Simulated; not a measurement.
ThSi2:

```
Th Si
1.0
     3.98500    0.00000    0.00000
    -1.99250    3.45111    0.00000
     0.00000    0.00000    4.22000
Th Si
1 2
Direct
  0.00000 0.00000 0.00000
  0.66667 0.33333 0.50000
  0.33333 0.66667 0.50000
```

Base run:

* Program: an electronic-structure code
* Functional: LDA
* Potentials or basis: all-electron LAPW, scalar-relativistic
* Cutoff: 212 eV (chosen from the basis error)
* Basis error allowed: 0.002 eV/atom
* k mesh: 8 × 8 × 6
* Occupations: fermi-dirac, width 0.05 eV
* Spin: no spin polarisation
* Hubbard terms: Th f U = 4 eV

Its results: band gap on the k mesh none (metal or under the smearing width); pressure 4.6 GPa.

Task: The run is repeated on the same cell with these changes: hubbard terms from Th f U = 4 eV to none. What comes out?

Result: Band gap on the k mesh none (metal or under the smearing width); pressure 1.5 GPa.

Caveats: spin-orbit coupling is left out, which moves the levels of the heavy elements; U is the effective U less J, on atomic orbitals that reach past the spheres (some runs); U without spin polarisation on a metal has little footing (some runs); the U is typed as a test and isn't derived for this compound (some runs).

Wall times with 3 atoms in the input: LDA single point, 3.1 s; LDA+U single point, 4.4 s. They ran on 4 threads of AMD EPYC 7R13 (Zen 3). Each time covers all that its run computed. The hosts were shared, so the times are rough. The program was a development build.
